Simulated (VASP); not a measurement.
ThSb: single point with PBEsol+D4

The system is ThSb.

```xyz
2
Lattice="0.0000 3.1590 3.1590 3.1590 0.0000 3.1590 3.1590 3.1590 0.0000" Properties=species:S:1:pos:R:3 pbc="T T T"
Th    0.0000    0.0000    0.0000
Sb    3.1590    3.1590    3.1590
```

```yaml
Program: VASP 6.6.1
Task: single point
Functional: PBEsol
Dispersion: D4
Potentials_or_basis: VASP PAW PBE potentials, release 64 (Th, Sb)
Cutoff: 520 eV
k_mesh: 7 × 7 × 7
Occupations: gaussian, width 0.05 eV
Spin: no spin polarisation
```

The pressure is -2.4 GPa. The band gap on the k mesh is none (metal or under the smearing width) and the dispersion energy per atom is -0.318 eV.

Levels at points of the mesh, in eV from the Fermi level:
```
           k point  band 5  band 6  band 7  band 8  band 9  band 10  band 11  band 12  band 13  band 14
(0.00, 0.00, 0.00)  -10.47   -1.17   -1.17   -1.17   -0.07    -0.07    -0.07     0.87     0.87     0.96
```

It took 29 s on 1 thread of Intel(R) Xeon(R) Platinum 8488C (Sapphire Rapids), with other jobs on the host, peak memory 0.22 GiB.

Caveat: the PAW data sets were made with another functional, which shifts forces and pressure a little; spin-orbit coupling is left out, which moves the levels of the heavy elements; pairwise dispersion overbinds metals, which lowers pressure and volume.
